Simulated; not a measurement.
The system is Mn3Si.

```xyz
4
Lattice="0.0000 2.8610 2.8610 2.8610 0.0000 2.8610 2.8610 2.8610 0.0000" Properties=species:S:1:pos:R:3 pbc="T T T"
Mn    4.2915    4.2915    4.2915
Mn    1.4305    1.4305    1.4305
Mn    2.8610    2.8610    2.8610
Si    0.0000    0.0000    0.0000
```

Base run:

- Program: an electronic-structure code
- Functional: r2SCAN
- Potentials or basis: all-electron LAPW, scalar-relativistic
- Cutoff: 282 eV (chosen from the basis error)
- Basis error allowed: 0.002 eV/atom
- k mesh: 6 × 6 × 6
- Occupations: fermi-dirac, width 0.05 eV
- Spin: no spin polarisation

Its results: band gap on the k mesh none (metal or under the smearing width); pressure -24.4 GPa.

The run is repeated on the same cell with these changes: spin from no spin polarisation to collinear spin, random start. What comes out?

Band gap on the k mesh none (metal or under the smearing width); pressure -4.6 GPa; net moment 1.00 μB per cell; site moments Mn -0.42, -2.01, +3.32; Si +0.08 μB.

Caveats: the k mesh is thin for a metal, which can move the energy by tens of meV per atom; the starting moments weren't kept (some runs).

Time and hardware: of two timed runs behind this (r2SCAN single point; inputs of 4 atoms), the shorter took 5.4 s of wall time and the longer 3.2 min, on 4 threads of Arm Neoverse V2. The hosts were shared, so the times are rough. The program was a development build.
